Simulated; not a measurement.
The system is HgS.

```
CELL_PARAMETERS angstrom
0.00000 2.79076 2.79076
2.79076 0.00000 2.79076
2.79076 2.79076 0.00000
ATOMIC_POSITIONS crystal
Hg 0.00000 0.00000 0.00000
S 0.50000 0.50000 0.50000
```

Measurements of this composition are mostly on another form, of space group No. 152.

Base run:

| Property | Result |
| --- | --- |
| Program | unnamed code |
| Functional | PBE |
| Potentials or basis | built-in PAW |
| Cutoff | 420 eV (not typed: the program's choice for these potentials) |
| k mesh | 8 × 8 × 8 |
| Occupations | gaussian, width 0.1 eV |
| Spin | no spin polarisation |

Its results: band gap on the k mesh none (metal or under the smearing width); pressure -0.6 GPa.

Q: The run is repeated on the same cell with these changes: functional from PBE to RPBE. What comes out?

A: Band gap on the k mesh none (metal or under the smearing width); pressure 1.9 GPa.

RPBE binds less tightly than PBE, so the same cell stands under more pressure.

Caveats: the PAW data sets come from PBE, with cores solved anew for the run's functional, which leaves a small shift of forces and pressure (some runs).

Wall-clock times with 2 atoms in the input: RPBE single point, 0.6 s; PBE single point, 1.8 s. They ran on 2 threads of Intel Xeon Platinum 8488C (Sapphire Rapids). The times give a sense of scale, and aren't a controlled comparison. The hosts were shared, and the program was a development build.
